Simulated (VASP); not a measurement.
TaS, 2 atoms in the cell. It takes space group P-6m2 (No. 187, hexagonal). The conventional cell has a = 3.281 Å, b = 3.281 Å, c = 3.333 Å, α = 90.00°, β = 90.00°, γ = 120.00°. Ta (site symmetry -6m2) is surrounded by 6 S at 2.52 Å. S (site symmetry -6m2) is surrounded by 6 Ta at 2.52 Å. The cell comes from a database or a generator and needn't be the stable form of this composition.

- Program: VASP 6.6.1
- Task: relaxation of cell and atoms
- Functional: LDA
- Potentials or basis: VASP PAW LDA potentials, release 64 (Ta_pv, S)
- Cutoff: 600 eV
- k mesh: 9 × 9 × 8
- Occupations: fermi-dirac, width 0.05 eV
- Spin: no spin polarisation
- Further INCAR settings: ALGO = Normal; EDIFF = 1e-06; IBRION = 2; EDIFFG = -0.01; NSW = 60; ISIF = 3

Potentials or basis: VASP PAW LDA potentials, release 64 (Ta_pv, S).

Command:

```console
$ cat potpaw_LDA.64/Ta_pv/POTCAR potpaw_LDA.64/S/POTCAR > POTCAR
$ mpirun -np 1 vasp_std > vasp.out
```

Hardware: 1 thread of Intel(R) Xeon(R) 6975P-C (Granite Rapids), with other jobs on the host.

**Question.** How long does it take, and how much memory?

**Answer.** Wall time 39 s on 1 thread of Intel(R) Xeon(R) 6975P-C (Granite Rapids), with other jobs on the host, peak memory 0.18 GiB. Counts: scf iterations 48, k points 60, ion steps 8.
